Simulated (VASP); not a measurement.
Crystal: KCo2As2.

```
K Co As
1.0
    -1.85955    1.85955    6.74327
     1.85955   -1.85955    6.74327
     1.85955    1.85955   -6.74327
K Co As
1 2 2
Direct
  0.00000 0.00000 0.00000
  0.75000 0.25000 0.50000
  0.25000 0.75000 0.50000
  0.34820 0.34820 0.00000
  0.65180 0.65180 0.00000
```

The cell is a database's computed one.

Base run:

| Property | Result |
| --- | --- |
| Program | VASP 6.6.1 |
| Functional | r2SCAN |
| Potentials or basis | VASP PAW PBE potentials, release 64 (K_sv, Co, As) |
| Cutoff | 520 eV |
| k mesh | 14 × 14 × 14 |
| Occupations | methfessel-paxton, width 0.1 eV |
| Spin | no spin polarisation |

Its results: pressure 1.2 GPa; largest force 0.088 eV/Å.

**Question.** The run is repeated on the same cell with these changes: functional from r2SCAN to PBE. What comes out?

**Answer.** Pressure 4.3 GPa; largest force 0.387 eV/Å.

Caveats: the PAW data sets were made with another functional, which shifts forces and pressure a little (some runs).

Wall times with 5 atoms in the input: PBE band structure, 13 min; r2SCAN band structure, 59 min. They ran on 2 MPI ranks of Intel Xeon 6975P-C (Granite Rapids). The times give a sense of scale, and aren't a controlled comparison. The hosts were shared with other jobs, which can slow a run.
